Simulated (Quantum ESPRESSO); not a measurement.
# VO2 (C2/m) in Quantum ESPRESSO: equation of state, part 2 of 2

Quantum ESPRESSO 7.5.

### Step 6. Single point, PBE, collinear spin, ferromagnetic start, 12.58 Å³/atom

The input, pw.in:

```
&CONTROL
  calculation = 'scf'
  prefix = 'pwscf'
  outdir = './tmp'
  pseudo_dir = './pseudo'
  tprnfor = .true.
  tstress = .true.
  disk_io = 'nowf'
/
&SYSTEM
  ibrav = 0
  nat = 3
  ntyp = 2
  ecutwfc = 55
  ecutrho = 440
  nbnd = 22
  occupations = 'smearing'
  smearing = 'fd'
  degauss = 0.00367493
  nspin = 2
  starting_magnetization(1) = 0.1538
  starting_magnetization(2) = 0
/
&ELECTRONS
  conv_thr = 6d-10
  electron_maxstep = 120
  mixing_beta = 0.3
/
ATOMIC_SPECIES
V     50.9415 v_pbe_v1.4.uspp.F.UPF
O     15.9990 O.pbe-n-kjpaw_psl.0.1.UPF
CELL_PARAMETERS angstrom
   2.5287117431   -1.5437535675    0.0000000000
   2.5287117431    1.5437535675    0.0000000000
  -1.5631924587    0.0000000000    4.8350393906
ATOMIC_POSITIONS crystal
V      0.0000000000    0.0000000000    0.0000000000
O      0.2616710000    0.2616710000    0.7989200000
O      0.7383290000    0.7383290000    0.2010800000
K_POINTS automatic
10 10 6 0 0 0
```

Potentials or basis: SSSP 1.3 efficiency PBE.

Launch:

```sh
OMP_NUM_THREADS=1 mpirun -n 2 pw.x -nk 2 -in pw.in > pw.out
```

pw.out:

```text
This program is part of the open-source Quantum ESPRESSO suite
     for quantum simulation of materials; please cite
         "P. Giannozzi et al., J. Phys.:Condens. Matter 21 395502 (2009);
         "P. Giannozzi et al., J. Phys.:Condens. Matter 29 465901 (2017);
         "P. Giannozzi et al., J. Chem. Phys. 152 154105 (2020);
     in publications or presentations arising from this work. More details at

     file O.pbe-n-kjpaw_psl.0.1.UPF: wavefunction(s)  2P renormalized
     Message from routine setup:
     using ibrav=0 with symmetry is DISCOURAGED, use correct ibrav instead

     K-points division:     npool     =       2
     Subspace diagonalization in iterative solution of the eigenvalue problem:
     a serial algorithm will be used

     G-vector sticks info
     --------------------
     sticks:   dense  smooth     PW     G-vecs:    dense   smooth      PW
     Sum         981     495    159                39751    14029    2605

     Using Slab Decomposition

[... 264 lines left out ...]
     Number of k-points >= 100: set verbosity='high' to print the bands.

     the Fermi energy is     7.1563 ev

!    total energy              =    -228.59572700 Ry
     estimated scf accuracy    <          5.4E-10 Ry
     smearing contrib. (-TS)   =      -0.00123705 Ry
     internal energy E=F+TS    =    -228.59448994 Ry

     The total energy is F=E-TS. E is the sum of the following terms:
     one-electron contribution =    -135.32561091 Ry
     hartree contribution      =      76.93239767 Ry
     xc contribution           =     -34.28805169 Ry
     ewald contribution        =    -116.86749637 Ry
     one-center paw contrib.   =     -19.04572865 Ry

     total magnetization       =     1.00 Bohr mag/cell
     absolute magnetization    =     1.22 Bohr mag/cell

     convergence has been achieved in  14 iterations

     negative rho (up, down):  1.648E-04 1.473E-03

     Forces acting on atoms (cartesian axes, Ry/au):

     atom    1 type  1   force =     0.00000000    0.00000000    0.00000000
     atom    2 type  2   force =     0.00593364    0.00000000    0.02810743
     atom    3 type  2   force =    -0.00593364    0.00000000   -0.02810743

     Total force =     0.040626     Total SCF correction =     0.000053

     Computing stress (Cartesian axis) and pressure

     negative rho (up, down):  1.648E-04 1.473E-03
          total   stress  (Ry/bohr**3)                   (kbar)     P=     -105.82
  -0.00079577   0.00000000  -0.00008211         -117.06        0.00      -12.08
   0.00000000  -0.00099586  -0.00000000            0.00     -146.50       -0.00
  -0.00008211  -0.00000000  -0.00036636          -12.08       -0.00      -53.89

=------------------------------------------------------------------------------=
   JOB DONE.
=------------------------------------------------------------------------------=
```

Run time: 4.2 min. Hardware: 2 MPI ranks of Arm Neoverse N1, shared host; peak memory 0.5 GiB.

Results:

```yaml
Free_energy: -3110.2033 eV
Pressure: -10.6 GPa
Largest_force: 0.739 eV/Å
Band_gap_on_the_k_mesh: none (metal or under the smearing width)
Net_moment: 1.00 μB per cell
Absolute_moment: 1.22 μB per cell
Site_moments: V +0.84; O -0.05 μB
Valence_electrons_inside_the_program's_atomic_spheres: V 9.47; O 5.23
```

Caveat: semilocal functionals often make such compounds metallic where correlation or magnetic order opens a gap, which also shifts bond lengths.

### Step 7. Single point, PBE, collinear spin, ferromagnetic start, 12.83 Å³/atom

pw.in: that of step 6 with these lines changed.

```diff
@@ -32,5 +32,5 @@
 CELL_PARAMETERS angstrom
-   2.5287117431   -1.5437535675    0.0000000000
-   2.5287117431    1.5437535675    0.0000000000
-  -1.5631924587    0.0000000000    4.8350393906
+   2.5451324094   -1.5537782222    0.0000000000
+   2.5451324094    1.5537782222    0.0000000000
+  -1.5733433435    0.0000000000    4.8664366301
 ATOMIC_POSITIONS crystal
```

Launch:

```sh
OMP_NUM_THREADS=1 mpirun -n 2 pw.x -nk 2 -in pw.in > pw.out
```

Wall time 4.5 min (2 MPI ranks of Arm Neoverse N1, shared host); peak memory 0.5 GiB.

The run converged. Its results:

* Free energy: -3110.1491 eV
* Pressure: -13.2 GPa
* Largest force: 0.960 eV/Å
* Band gap on the k mesh: none (metal or under the smearing width)
* Net moment: 1.00 μB per cell
* Absolute moment: 1.23 μB per cell
* Site moments: V +0.85; O -0.05 μB
* Valence electrons inside the program's atomic spheres: V 9.50; O 5.24

Caveat: semilocal functionals often make such compounds metallic where correlation or magnetic order opens a gap, which also shifts bond lengths.

### Step 8. Single point, PBE, collinear spin, ferromagnetic start, 13.08 Å³/atom

pw.in: that of step 7 with these lines changed.

```diff
@@ -32,5 +32,5 @@
 CELL_PARAMETERS angstrom
-   2.5451324094   -1.5537782222    0.0000000000
-   2.5451324094    1.5537782222    0.0000000000
-  -1.5733433435    0.0000000000    4.8664366301
+   2.5613438809   -1.5636751656    0.0000000000
+   2.5613438809    1.5636751656    0.0000000000
+  -1.5833649088    0.0000000000    4.8974338774
 ATOMIC_POSITIONS crystal
```

Launch:

```sh
OMP_NUM_THREADS=1 mpirun -n 2 pw.x -nk 2 -in pw.in > pw.out
```

Wall time 4.6 min (2 MPI ranks of Arm Neoverse N1, shared host); peak memory 0.5 GiB.

The run converged. Its results:

```yaml
Free_energy: -3110.0833 eV
Pressure: -15.6 GPa
Largest_force: 1.172 eV/Å
Band_gap_on_the_k_mesh: none (metal or under the smearing width)
Net_moment: 1.00 μB per cell
Absolute_moment: 1.25 μB per cell
Site_moments: V +0.86; O -0.06 μB
Valence_electrons_inside_the_program's_atomic_spheres: V 9.53; O 5.26
```

Caveat: semilocal functionals often make such compounds metallic where correlation or magnetic order opens a gap, which also shifts bond lengths; forces of over 1 eV/Å show positions far from the minimum, so gaps and moduli don't describe the material at rest.

### Step 9. Equation of state, PBE, collinear spin, ferromagnetic start

Potentials or basis: SSSP 1.3 efficiency PBE.

This step only gathers the single runs of the series.

Results:

```
Equilibrium volume                        : 11.82 Å³/atom
Bulk modulus at fixed shape and positions : 191 GPa
Pressure derivative of the bulk modulus   : 4.4
```

Energy against volume, from the lowest point:
| volume (Å³/atom) | energy (meV/atom) |
| --- | --- |
| 11.596 | 2.57 |
| 11.843 | 0.00 |
| 12.090 | 3.49 |
| 12.336 | 12.40 |
| 12.583 | 26.15 |
| 12.830 | 44.22 |
| 13.077 | 66.16 |

Caveat: the cell was scaled at fixed shape and fractional positions, which overstates the stiffness of a crystal with free parameters, most of all of layers and chains.
